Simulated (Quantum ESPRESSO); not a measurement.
# TePb (Fm-3m): zone-centre phonons, part 2 of 2

Aim: the zone-centre modes of TePb (Fm-3m).

Quantum ESPRESSO 7.5; DFT LDA, scalar-relativistic, plane waves, GBRV ultrasoft pseudopotentials.

So far. Step 2 (A first look): A gap of 0.62 eV opens on this mesh, so the crystal is taken as an insulator; the start stands at -1.8 GPa. Step 4 (Self-consistent run for the response): The cell stands at 0.02 GPa, close enough for phonons. The relaxed cell has a = 6.374 Å (conventional setting).

## Step 5: Zone-centre response

At q = 0 one unit cell holds all displacements; symmetry groups them into irreducible representations that are solved one by one. The response to a field gives ε∞ and the Born charges, which polar modes need.

File ph.in:

```
phonons
&inputph
   prefix = 'x'
   outdir = './tmp'
   fildyn = 'g.dyn'
   tr2_ph = 1.0d-18
   epsil = .true.
/
0.000000000000 0.000000000000 0.000000000000
```

Started as:

```bash
OMP_NUM_THREADS=1 mpirun -n 4 ph.x -nk 4 -in ph.in > ph.out
```

Log:

```text
[banners, grids, parts of the stress and lines that vanish by symmetry left out]
[banner, memory and clock lines left out]
Program PHONON v.7.5

     ./tmp/x.save/

     IMPORTANT: XC functional enforced from input :
     Exchange-correlation= PZ
                           (   1   1   0   0   0   0   0)
     Any further DFT definition will be discarded
     Please, verify this is what you really want

     G-vector sticks info

     Check: negative core charge=   -0.000002

     negative rho (up, down):  1.605E-02 0.000E+00
     Reading collected, re-writing distributed wavefunctions in ./tmp/

     Number and degeneracy of irreps per q-point
       N         xq(1)         xq(2)         xq(3)   N irreps
       1   0.000000000   0.000000000   0.000000000       2
        3   3

     Calculation of q =    0.0000000   0.0000000   0.0000000

     phonons

     bravais-lattice index     =            0
     lattice parameter (alat)  =       8.5170  a.u.
     unit-cell volume          =     436.8656 (a.u.)^3
     number of atoms/cell      =            2
     number of atomic types    =            2
     kinetic-energy cut-off    =      40.0000  Ry
     charge density cut-off    =     240.0000  Ry
     convergence threshold     =      1.0E-18
     beta                      =       0.7000
     number of iterations used =            4
     Exchange-correlation= PZ
                           (   1   1   0   0   0   0   0)

     celldm(1)=    8.51702  celldm(2)=    0.00000  celldm(3)=    0.00000
     celldm(4)=    0.00000  celldm(5)=    0.00000  celldm(6)=    0.00000

     crystal axes: (cart. coord. in units of alat)
               a(1) = (  0.0000  0.7071  0.7071 )
               a(2) = (  0.7071  0.0000  0.7071 )
               a(3) = (  0.7071  0.7071  0.0000 )

     reciprocal axes: (cart. coord. in units 2 pi/alat)
               b(1) = ( -0.7071  0.7071  0.7071 )
               b(2) = (  0.7071 -0.7071  0.7071 )
               b(3) = (  0.7071  0.7071 -0.7071 )

     Atoms inside the unit cell:

     Cartesian axes

     site n.  atom      mass           positions (alat units)
        1  Te    127.6000   tau(    1) = (    0.70711    0.70711    0.70711  )
        2  Pb    207.2000   tau(    2) = (    0.00000    0.00000    0.00000  )

     Computing dynamical matrix for
                    q = (   0.0000000   0.0000000   0.0000000 )

     49 Sym.Ops. (with q -> -q+G )

     G cutoff =  440.9879  (  27317 G-vectors)     FFT grid: ( 45, 45, 45)
     G cutoff =  293.9920  (  15009 G-vectors)  smooth grid: ( 36, 36, 36)
     number of k points=    16
                       cart. coord. in units 2pi/alat
        k(    1) = (   0.0000000   0.0000000   0.0000000), wk =   0.0092593
        k(    2) = (   0.1178511   0.1178511  -0.1178511), wk =   0.0740741
        k(    3) = (   0.2357023   0.2357023  -0.2357023), wk =   0.0740741
        [... further k-points left out ...]

     PseudoPot. # 1 for Te read from file:
     ./pseudo/Te.upf
     Pseudo is Ultrasoft + core correction, Zval =  6.0
     Using radial grid of  891 points,  5 beta functions with:
                l(1) =   0
                l(2) =   0
                l(3) =   1
                l(4) =   1
                l(5) =   2
     Q(r) pseudized with  6 coefficients,  rinner =    1.800   1.800   1.800
                                                       1.800   1.800

     PseudoPot. # 2 for Pb read from file:
     ./pseudo/Pb.upf
     Pseudo is Ultrasoft + core correction, Zval = 14.0
     Using radial grid of  899 points,  6 beta functions with:
                l(1) =   0
                l(2) =   0
                l(3) =   1
                l(4) =   1
                l(5) =   2
                l(6) =   2
     Q(r) pseudized with  6 coefficients,  rinner =    1.000   1.000   1.000
                                                       1.000   1.000

     Mode symmetry, O_h (m-3m)  point group:

     Electric field:
     Dielectric constant
     Born effective charges as d Force / d E

     Atomic displacements:
     There are    2 irreducible representations

     Representation     1      3 modes -  To be done

     Representation     2      3 modes -  To be done

     Alpha used in Ewald sum =   2.3000

     negative rho (up, down):  1.605E-02 0.000E+00

     Electric Fields Calculation

      iter #   1   av.it.:   7.7
      thresh= 1.000E-02 alpha_mix =  0.700 |ddv_scf|^2 =  3.543E-07

      iter #   2   av.it.:  15.3
      thresh= 5.952E-05 alpha_mix =  0.700 |ddv_scf|^2 =  5.794E-08

      iter #   3   av.it.:  15.3
      thresh= 2.407E-05 alpha_mix =  0.700 |ddv_scf|^2 =  2.911E-09

      iter #   4   av.it.:  15.1
      thresh= 5.395E-06 alpha_mix =  0.700 |ddv_scf|^2 =  7.581E-11

      iter #   5   av.it.:  15.2
      thresh= 8.707E-07 alpha_mix =  0.700 |ddv_scf|^2 =  6.145E-13

      iter #   6   av.it.:  14.8
      thresh= 7.839E-08 alpha_mix =  0.700 |ddv_scf|^2 =  1.440E-15

      iter #   7   av.it.:  15.7
      thresh= 3.795E-09 alpha_mix =  0.700 |ddv_scf|^2 =  5.093E-17

      iter #   8   av.it.:  15.8
      thresh= 7.137E-10 alpha_mix =  0.700 |ddv_scf|^2 =  2.621E-19

     End of electric fields calculation

          Dielectric constant in cartesian axis

          (      39.406352558       0.000000000       0.000000000 )
          (      -0.000000000      39.406352558       0.000000000 )
          (      -0.000000000       0.000000000      39.406352558 )

          Effective charges (d Force / dE) in cartesian axis without acoustic sum rule applied (asr)

           atom    1  Te    Mean Z*:       -5.72971
      Ex  (       -5.72971       -0.00000       -0.00000 )
      Ey  (       -0.00000       -5.72971       -0.00000 )
      Ez  (       -0.00000       -0.00000       -5.72971 )
           atom    2  Pb    Mean Z*:        5.66095
      Ex  (        5.66095       -0.00000        0.00000 )
      Ey  (       -0.00000        5.66095        0.00000 )
      Ez  (        0.00000        0.00000        5.66095 )

          Effective charges Sum: Mean:       -0.06876
             -0.06876       -0.00000       -0.00000
             -0.00000       -0.06876        0.00000
             -0.00000       -0.00000       -0.06876

          Effective charges (d Force / dE) in cartesian axis with asr applied:
           atom    1  Te    Mean Z*:       -5.69533
      E*x (       -5.69533       -0.00000       -0.00000 )
      E*y (       -0.00000       -5.69533       -0.00000 )
      E*z (       -0.00000       -0.00000       -5.69533 )
           atom    2  Pb    Mean Z*:        5.69533
      E*x (        5.69533        0.00000        0.00000 )
      E*y (        0.00000        5.69533        0.00000 )
      E*z (        0.00000        0.00000        5.69533 )

     Representation #   1 modes #   1   2   3

     Self-consistent Calculation

      iter #   1   av.it.:   8.1
      thresh= 1.000E-02 alpha_mix =  0.700 |ddv_scf|^2 =  1.587E-06

      iter #   2   av.it.:  16.0
      thresh= 1.260E-04 alpha_mix =  0.700 |ddv_scf|^2 =  6.197E-07

      iter #   3   av.it.:  15.4
      thresh= 7.872E-05 alpha_mix =  0.700 |ddv_scf|^2 =  3.992E-10

      iter #   4   av.it.:  16.4
      thresh= 1.998E-06 alpha_mix =  0.700 |ddv_scf|^2 =  2.067E-11

      iter #   5   av.it.:  16.5
      thresh= 4.547E-07 alpha_mix =  0.700 |ddv_scf|^2 =  7.848E-13

      iter #   6   av.it.:  15.8
      thresh= 8.859E-08 alpha_mix =  0.700 |ddv_scf|^2 =  1.369E-15

[...]
End of self-consistent calculation

     Convergence has been achieved

     Representation #   2 modes #   4   5   6

     Self-consistent Calculation

[...]
iter #   2   av.it.:  15.5
      thresh= 1.715E-05 alpha_mix =  0.700 |ddv_scf|^2 =  5.029E-09

      iter #   3   av.it.:  16.1
      thresh= 7.092E-06 alpha_mix =  0.700 |ddv_scf|^2 =  2.653E-10

      iter #   4   av.it.:  16.4
      thresh= 1.629E-06 alpha_mix =  0.700 |ddv_scf|^2 =  8.778E-12

      iter #   5   av.it.:  16.5
      thresh= 2.963E-07 alpha_mix =  0.700 |ddv_scf|^2 =  3.944E-14

      iter #   6   av.it.:  15.9
      thresh= 1.986E-08 alpha_mix =  0.700 |ddv_scf|^2 =  6.801E-16

      iter #   7   av.it.:  16.2
      thresh= 2.608E-09 alpha_mix =  0.700 |ddv_scf|^2 =  8.986E-18

      iter #   8   av.it.:  16.6
      thresh= 2.998E-10 alpha_mix =  0.700 |ddv_scf|^2 =  8.411E-20

     End of self-consistent calculation

     Convergence has been achieved

     Number of q in the star =    1
     List of q in the star:
          1   0.000000000   0.000000000   0.000000000

          Dielectric constant in cartesian axis

          (      39.406352558       0.000000000       0.000000000 )
          (      -0.000000000      39.406352558       0.000000000 )
          (      -0.000000000       0.000000000      39.406352558 )

          Effective charges (d Force / dE) in cartesian axis without acoustic sum rule applied (asr)

           atom    1  Te    Mean Z*:       -5.72971
      Ex  (       -5.72971       -0.00000       -0.00000 )
      Ey  (       -0.00000       -5.72971       -0.00000 )
      Ez  (       -0.00000       -0.00000       -5.72971 )
           atom    2  Pb    Mean Z*:        5.66095
      Ex  (        5.66095       -0.00000        0.00000 )
      Ey  (       -0.00000        5.66095        0.00000 )
      Ez  (        0.00000        0.00000        5.66095 )

          Effective charges Sum: Mean:       -0.06876
             -0.06876       -0.00000       -0.00000
             -0.00000       -0.06876        0.00000
             -0.00000       -0.00000       -0.06876

          Effective charges (d Force / dE) in cartesian axis with asr applied:
           atom    1  Te    Mean Z*:       -5.69533
      E*x (       -5.69533       -0.00000       -0.00000 )
      E*y (       -0.00000       -5.69533       -0.00000 )
      E*z (       -0.00000       -0.00000       -5.69533 )
           atom    2  Pb    Mean Z*:        5.69533
      E*x (        5.69533        0.00000        0.00000 )
      E*y (        0.00000        5.69533        0.00000 )
      E*z (        0.00000        0.00000        5.69533 )

     Diagonalizing the dynamical matrix

     q = (    0.000000000   0.000000000   0.000000000 )

 **************************************************************************
     freq (    1) =      -0.142264 [THz] =      -4.745415 [cm-1]
     freq (    2) =      -0.142264 [THz] =      -4.745415 [cm-1]
     freq (    3) =      -0.142264 [THz] =      -4.745415 [cm-1]
     freq (    4) =       0.987862 [THz] =      32.951540 [cm-1]
     freq (    5) =       0.987862 [THz] =      32.951540 [cm-1]
     freq (    6) =       0.987862 [THz] =      32.951540 [cm-1]
 **************************************************************************

     Mode symmetry, O_h (m-3m)  point group:

     freq (   1-   3) =         -4.7  [cm-1]   --> T_1u G_15  G_4- I
     freq (   4-   6) =         33.0  [cm-1]   --> T_1u G_15  G_4- I
```

Run time: 3.4 min. Hardware: 4 MPI ranks of Intel Xeon at 2.50GHz (Skylake/Cascade Lake), shared host; 11 min of CPU time.

Numbers from this step:

- miss of the charge sum rule: 0.06876 e
- largest acoustic frequency at the zone centre before the sum rule: -4.75 cm⁻¹
- highest optical zone-centre mode (no LO-TO term): 32.95 cm⁻¹
- lowest optical zone-centre mode: 32.95 cm⁻¹
- mean high-frequency dielectric constant: 39.41
- largest Born charge in size (third of the trace): 5.730 e

Born charge (rows field, columns displacement), before the sum rule (e), principal values of the symmetric part by kind of site:

```tsv
atom	atoms with these values	low	middle	high	mean
Te1	1	-5.73	-5.73	-5.73	-5.73
Pb2	1	5.66	5.66	5.66	5.66
```

In full for Pb2:

```
5.66 0.00 0.00
0.00 5.66 0.00
0.00 0.00 5.66
```

High-frequency dielectric tensor:

```
39.41  0.00  0.00
 0.00 39.41  0.00
 0.00  0.00 39.41
```

The acoustic modes at Γ come out as far as 4.8 cm⁻¹ from zero, where they should vanish, a small numerical error; the Born charges miss their sum rule by 0.069 e, too much: mesh or cutoff is short for the field response.

## Step 6: Modes with the sum rule

A rigid shift of the crystal must cost nothing, but grids and finite bases break this; the acoustic sum rule is imposed before the matrix is diagonalised again. With Born charges the intensities follow, and the static dielectric tensor.

File dynmat.in:

```
&input
   fildyn = 'g.dyn'
   asr = 'simple'
   fileig = 'dynmat.eig'
   lperm = .true.
/
```

Started as:

```bash
dynmat.x -in dynmat.in > dynmat.out
```

Log:

```text
[banner, memory and clock lines left out]
Program DYNMAT v.7.5

     Reading Dynamical Matrix from file g.dyn
     ...Force constants read
     ...epsilon and Z* read
     A direction for q was not specified:TO-LO splitting will be absent

     Polarizability (A^3 units)
     multiply by 0.072453 for Clausius-Mossotti correction
       197.853803   -0.000000   -0.000000
         0.000000  197.853803    0.000000
         0.000000    0.000000  197.853803

     IR activities are in (D/A)^2/amu units

# mode   [cm-1]    [THz]      IR
    1     -0.00   -0.0000    0.0000
    2      0.00    0.0000    0.0000
    3      0.00    0.0000    0.0000
    4     33.27    0.9975    9.4766
    5     33.27    0.9975    9.4766
    6     33.27    0.9975    9.4766

Electronic dielectric permittivity tensor (relative, adimensional)
        39.406353   -0.000000   -0.000000
         0.000000   39.406353    0.000000
         0.000000    0.000000   39.406353

 ... with zone-center polar mode contributions
       321.434981   -0.000000    0.000000
        -0.000000  321.434981    0.000000
         0.000000    0.000000  321.434981
```

Wall time 1 s (1 thread).

Numbers from this step:

```
highest optical zone-centre mode (no LO-TO term) : 33.27 cm⁻¹
lowest optical zone-centre mode                  : 33.27 cm⁻¹
mean static dielectric constant                  : 321.4
```

Unit eigenvectors of the mass-weighted matrix after the sum rule; no LO-TO term. Modes at Γ, with each element's share of the kinetic energy:

```tsv
mode	frequency (cm⁻¹)	symmetry	Te %	Pb %
1	0.0	acoustic	38	62
2	0.0	acoustic	38	62
3	0.0	acoustic	38	62
4	33.3	T1u	62	38
5	33.3	T1u	62	38
6	33.3	T1u	62	38
```

Displacements in mode 4 (33.3 cm⁻¹), the largest set to 1:
```
Te1  0.00  1.00  0.00
Pb2  0.00 -0.62  0.00
```

Degenerate modes summed, no LO-TO term. Infrared lines, with heights relative to the strongest:

```tsv
position (cm⁻¹)	lines merged	label	IR intensity, relative
33	3	T1u	100
```

Static dielectric tensor (ions relaxed, fixed cell):

```
321.4   0.0   0.0
  0.0 321.4   0.0
  0.0   0.0 321.4
```

The rule also moves an optical mode by 0.3 cm⁻¹.

## Step 7: Modes along a direction of q (1 0 0)

A longitudinal polar mode sets up a macroscopic field that stiffens it; the term hangs on the direction from which q goes to zero.

File dynmat.in:

```
&input
   fildyn = 'g.dyn'
   asr = 'simple'
   fileig = 'dynmat.eig'
   q(1) = 1.0
   q(2) = 0.0
   q(3) = 0.0
/
```

Started as:

```bash
dynmat.x -in dynmat.in > dynmat.out
```

Log:

```text
[banner, memory and clock lines left out]
Program DYNMAT v.7.5

     Reading Dynamical Matrix from file g.dyn
     ...Force constants read
     ...epsilon and Z* read

     Polarizability (A^3 units)
     multiply by 0.072453 for Clausius-Mossotti correction
       197.853803   -0.000000   -0.000000
         0.000000  197.853803    0.000000
         0.000000    0.000000  197.853803

     IR activities are in (D/A)^2/amu units

# mode   [cm-1]    [THz]      IR
    1     -0.00   -0.0000    0.0000
    2     -0.00   -0.0000    0.0000
    3      0.00    0.0000    0.0000
    4     33.27    0.9975    9.4766
    5     33.27    0.9975    9.4766
    6     95.03    2.8488    9.4766
```

Run time: 0.97 s. Hardware: 1 thread.

Numbers from this step:

| Property | Result |
| --- | --- |
| highest mode moved by the LO-TO term | 95.03 cm⁻¹ |

Zone-centre frequencies as printed; negative means imaginary. Modes:

```tsv
mode	frequency (cm⁻¹)
1	0
2	0
3	0
4	33.27
5	33.27
6	95.03
```

The field moves one mode, from 33 to 95 cm⁻¹; the others stay.

## Step 8: What came out

```
space group after relaxation                                                            : Fm-3m
volume per atom                                                                         : 32.4 Å³
gap on the k-mesh                                                                       : 0.530 eV
highest optical zone-centre mode (no LO-TO term)                                        : 33.3 cm⁻¹
highest mode moved by the LO-TO term (probably not converged in the k mesh)             : 95.0 cm⁻¹
mean high-frequency dielectric constant (probably not converged in the k mesh)          : 39.4
largest Born charge in size (third of the trace) (probably not converged in the k mesh) : 5.73 e
mean static dielectric constant (probably not converged in the k mesh)                  : 321.4
imaginary optical modes at the zone centre (no q mesh in this session)                  : none
```

In words: At the LDA level the optical modes of TePb (Fm-3m) at the zone centre (no LO-TO term) lie at 33 cm⁻¹. Along the directions run, the highest mode that the macroscopic field moves lies at 95 cm⁻¹. Lattice motion raises the mean dielectric constant from 39.41 to 321.4. The Born charges miss their sum rule by 0.069 e, a sign that the k mesh or the cutoff is short for the field response. ε∞, the Born charges and what follows from them are probably not converged in the k mesh. The Lyddane-Sachs-Teller relation holds: (ωLO/ωTO)² is 8.16 and ε₀/ε∞ is 8.16. Left out of this account: PBE with GBRV ultrasoft, since it is gradient-corrected and no frozen-mode check or second program bears its response out; PBEsol with GBRV ultrasoft, since it is gradient-corrected and no frozen-mode check or second program bears its response out. What is said of the levels holds for those shown. These are harmonic frequencies at zero temperature: anharmonic shifts and linewidths and thermal expansion are left out. Spin-orbit coupling is left out, which can matter for the heavy elements here.

Calculation against experiment:

```
                         quantity  measured  LDA GBRV ultrasoft, Quantum ESPRESSO
           lattice constant a (Å)    6.4397                        6.374 (-1.0 %)
infrared mode, TO at Gamma (cm⁻¹)        18                          33 (+85.0 %)
```

Measured values from arxiv:1709.02863 (2017) and arxiv:0808.3152 (2008).

How well it matches: The lattice constant a is off by -1.0 %: fair agreement. The infrared mode is off by +85.0 %: a clear miss. The grades are ours: good and fair within 0.7 and 1.5 % for the lattice constant a and 3 and 7 % for the infrared mode. For lattice constants and infrared mode the calculation has a static lattice, without zero-point motion or thermal expansion (measured at up to 125 K). Limits of convergence are named above.

[Host names and launcher messages were left out of these logs when they were recorded.]

[Logs are printed without paths, hosts, clocks, repeated set-up lines and the standing remarks that a program may print on its own settings, such as how far it seeks lower states.]

[Hosts, paths, dates, database ids (printed as entryN), source tags and the programs' standing remarks are cut or masked in the printed files.]
